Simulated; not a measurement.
## TaO2: a faulty run and its cure

The input below was meant for crystalline TaO2, with r2SCAN, plane waves and PAW.

```yaml
crystal:
  lattice:
    - [5.007146, 0.0, 0.0]
    - [0.0, 5.007146, 0.0]
    - [0.0, 0.0, 2.876101]
  atoms:
    - { symbol: Ta, position: [0.0, 0.0, 0.5] }
    - { symbol: Ta, position: [0.5, 0.5, 0.0] }
    - { symbol: O, position: [0.714724, 0.285276, 0.5] }
    - { symbol: O, position: [0.285276, 0.714724, 0.5] }
    - { symbol: O, position: [0.214724, 0.214724, 0.0] }
    - { symbol: O, position: [0.785276, 0.785276, 0.0] }
basis:
  ecutwfc: 500
kpoints:
  mp_grid: { grid: [8, 8, 12] }
hamiltonian:
  xc: r2scan
scf:
  occupations: { method: gaussian, width: 0.1 }
  max_iter: 2
  convergence: { accept_max_iter: true }
  initial_density: { chi_scale: 0, normalization: atom }
output:
  forces: true
  stress: true
  eigenvalues: true
```

Command:

```bash
dft run input.yaml --threads 1 --pin off --max-ram 2560MiB --backend cpu --events-out ev --progress --plain --runs-dir out
```

The program printed (HF is the Harris–Foulkes energy, dr2 the density residual in eV):

```text
Warning: output.stress: scf.convergence.accept_max_iter lets an SCF close with its threshold on dr2 unmet. What such a close leaves in the stress no threshold then bounds, and a free energy that looks settled does not show it. To mend it, remove scf.convergence.accept_max_iter
Pseudopotential: Ta, paw, valence charge 13, recommended cutoff 500 eV (meta_gga)
Pseudopotential: O, paw, valence charge 6, recommended cutoff 500 eV (meta_gga)
Crystal: 6 atoms, lattice volume = 72.108 Å³
Basis set: ecut = 500 eV, 1815 PW (Γ), exchange–correlation on 160×160×96 points (64 copies of the dense FFT grid, shifted against one another)
Bands: 31, of which v1, the nominal top of the filled ones, is band 25 counted from 1 (24 counted from 0)
Symmetry: 16 space group operations
Space group: P42/mnm (ITA 136), of the structure as read, at distance tolerance 4.2e-5 Å
k-points: 105 of 768
PAW frozen core: Ta, regenerated for the run's functional (the file was generated under x = pbe(κ = 0.804, μ = 0.2195), c = pbe(β = 0.0667))
PAW frozen core: O, regenerated for the run's functional (the file was generated under x = pbe(κ = 0.804, μ = 0.2195), c = pbe(β = 0.0667))
Initial density: superposition of atomic densities
SCF iter   1: HF=-22175.253082 eV  Δρ=1.79e-1  dr2=2.39e1  dr2_τ=2.14e0
SCF iter   2: F=-22169.012411 eV  HF=-22169.112645 eV  Δρ=5.54e-2  dr2=1.52e0  dr2_τ=6.92e-1
stopped at the declared iteration budget: scf.max_iter = 2 spent with dr2 = 1.5e0 eV against the standard gate 1.0e-7 eV (scf.convergence.accept_max_iter; the run is reported unconverged — every observable carries the unconverged density's error)
SCF 1 stopped at its iteration budget after 2 iterations (unconverged): F = -22169.012411 eV  dr2 = 1.52e0
SCF stopped at the declared iteration budget after 2 iterations (unconverged)
the last check of whether an eigenvalue changes by more than its tolerance under the output density was not made (not_closed_by_the_thresholds)
Free energy (F): -22169.012411 eV
E sigma→0 (E₀):  -22169.008002 eV
Entropy (-TS):   -0.008817 eV (-1.470 meV/atom)
Fermi energy:    13.309369 eV
--- Forces (eV/Å), atoms counted from 1 ---
  atom   1  Ta    -0.00000000     0.00000000     0.00000000
  atom   2  Ta    -0.00000000    -0.00000000     0.00000000
  atom   3  O      0.01413478    -0.01413478     0.00000000
  atom   4  O     -0.01413478     0.01413478     0.00000000
  atom   5  O      0.01413478     0.01413478     0.00000000
  atom   6  O     -0.01413478    -0.01413478     0.00000000
--- Stress (GPa, compression-positive) ---
       -0.099853       0.000000       0.000000
        0.000000      -0.099853       0.000000
        0.000000       0.000000      -0.857930
  P = ⅓ Tr σ = -0.3525 GPa (-3.525 kbar)
```

Question: What is the cause?
A. A Hubbard U on a species that isn't in the cell
B. A Hubbard U on a shell that the atom lacks
C. A key that the program doesn't know
D. No empty bands beside a smearing
E. An unconverged density accepted at the iteration limit

Answer: E. The numbers come from a density that isn't self-consistent. The cure is a higher limit and no acceptance.

Mended input, as a difference (which also takes the starting density of the reference run):

```diff
 scf:
-  max_iter: 2
-  convergence: { accept_max_iter: true }
-  initial_density: { chi_scale: 0, normalization: atom }
```

The mended run converges, with a pressure of -6.82 GPa, a largest force of 0.040 eV/Å, no gap.

The mended run took 43 s on 1 thread of Oxide Virtual Turin-like Processor (Zen 5) (shared host), peak memory 0.68 GiB.